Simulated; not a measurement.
NbIr₃ at several levels of theory

Method: plane-wave DFT with PAW. The atoms stay where they are, in a cell that isn't relaxed at these levels; pressure is positive in compression. Spin–orbit coupling is left out, which matters for the gaps of heavy elements.

```
CELL_PARAMETERS angstrom
3.89000 0.00000 0.00000
0.00000 3.89000 0.00000
0.00000 0.00000 3.89000
ATOMIC_POSITIONS crystal
Nb 0.00000 0.00000 0.00000
Ir 0.00000 0.50000 0.50000
Ir 0.50000 0.00000 0.50000
Ir 0.50000 0.50000 0.00000
```

```json
{"occupation rule": "Gaussian smearing, 0.1 eV", "spin treatment": "unpolarised"}
```

| functional | mesh | cutoff (eV) | gap on mesh (eV) | P (GPa) |
| --- | --- | --- | --- | --- |
| PBE | 12×12×12 | 420 | metal | 8.0 |
| LDA | 12×12×12 | 420 | metal | -7.6 |

Question: What do the runs give for PBEsol, r2SCAN?

Answer: They give:

```
functional mesh cutoff (eV) gap on mesh (eV) P (GPa)
    PBEsol  12×12×12          420             metal     -2.2
    r2SCAN  12×12×12          500             metal      2.5
```

Wall-clock times with 4 atoms in the input: LDA single point, 3.9 s; PBEsol single point, 4 s; PBE single point, 5 s; r2SCAN single point, 11 s. They ran on 2 threads (processor not recorded). This isn't a like-for-like benchmark. The program was a development build.
